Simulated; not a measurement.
Two states of NiPbF6

```
Pb Ni F
1.0
     2.60646    1.50484    4.66929
    -2.60646    1.50484    4.66929
     0.00000   -3.00968    4.66929
Pb Ni F
1 1 6
Cartesian
  0.0000 0.0000 7.0039
  0.0000 0.0000 0.0000
  -0.9905 -1.4236 8.2180
  1.7281 -0.1460 8.2180
  -0.7376 1.5696 8.2180
  0.9905 1.4236 5.7899
  -1.7281 0.1460 5.7899
  0.7376 -1.5695 5.7899
```

Method: r2SCAN; PAW, plane waves to 500 eV, 4×4×4 Γ-centred mesh, fermi-dirac occupations (width 0.0153 eV), atoms fixed.

State A: no moments (no spin polarisation). State B: Ni2 up (collinear spin).

Problem. Compare the two self-consistent states.

Solution. State B is lower by 197.0 meV an atom at zero smearing.

| state | free energy (meV/atom) | largest moment in a small sphere (μB) | net moment (μB/cell) | gap on mesh (eV) | pressure (GPa) | largest force (eV/Å) |
| --- | --- | --- | --- | --- | --- | --- |
| A | 196.7 | 0.00 | 0.00 | metal | -1.7 | 0.86 |
| B | 0.0 | 1.70 | 2.00 | 0.76 | -1.9 | 0.37 |

Origin: a database entry at a rescaled volume. Caveats: no spin-orbit coupling, which can shift this gap by tenths of an eV; gaps of Fe, Co and Ni magnets come out low on these datasets; the Fermi level lies in a narrow band between gaps, which spin or distortion may split; the k mesh is coarse if the cell is a metal.

Cost: of two timed runs behind this (inputs of 8 atoms), the shorter took 2.4 min of wall time and the longer 3.7 min, on one thread (processor not recorded). The program was a development build.
